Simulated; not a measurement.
PtCu: changing the pressure

The cell as given:

```cif
data_structure
_symmetry_space_group_name_H-M 'R-3m:H'
_symmetry_Int_Tables_number 166
_cell_length_a 2.7246
_cell_length_b 2.7246
_cell_length_c 12.7334
_cell_angle_alpha 90.000
_cell_angle_beta 90.000
_cell_angle_gamma 120.000
_cell_volume 81.86
loop_
_atom_site_label
_atom_site_type_symbol
_atom_site_symmetry_multiplicity
_atom_site_Wyckoff_symbol
_atom_site_fract_x
_atom_site_fract_y
_atom_site_fract_z
_atom_site_occupancy
Pt1 Pt 3 b 0.66667 0.33333 0.83333 1
Cu1 Cu 3 a 0.00000 0.00000 0.00000 1
```

The cell comes from a database or a generator and needn't be the stable form of this composition.

Kept alike: task relaxation of cell and atoms; functional PBEsol; k mesh 11 × 11 × 11; occupations fermi-dirac, width 0.05 eV; no spin polarisation. Program: an electronic-structure code, all-electron LAPW, scalar-relativistic. The mesh is that of the run's cell of 2 atoms. No spin-orbit coupling.

```csv
"pressure, P (GPa)",volume (Å³/atom)
0,13.402
5,13.127
10,12.883
20,?
30,12.113
```

The relaxations keep at least the cell's symmetry (R-3m). For a metal such a mesh leaves the last digits unconverged. The runs follow the start's structure, whether or not it is the stable one at these pressures. P is the pressure aimed at, which the runs meet within some hundredths to tenths of a GPa.

Task: Fit the rows shown and predict the run at 20 GPa.

Result: Murnaghan's form V = V0 (1 + B′P/B0)^(-1/B′) through the rows shown has V0 = 13.4019, B0 = 229.5 GPa and B′ = 4.88 (largest miss 0.0003); at P = 20 it gives 12.463 Å³/atom. The run gave: volume 12.463 Å³/atom.

Timing: 5 timed runs behind this (PBEsol cell relaxation; inputs of 2 atoms) took 3.2 to 3.7 min of wall time each (median 3.6 min), on one thread of Arm Neoverse V2. Launch command: `dft run input.yaml --threads 1 --pin off --max-ram 3072MiB --backend cpu --events-out ev --progress --plain --runs-dir out`. The hosts were shared with other jobs. The program was a development build.
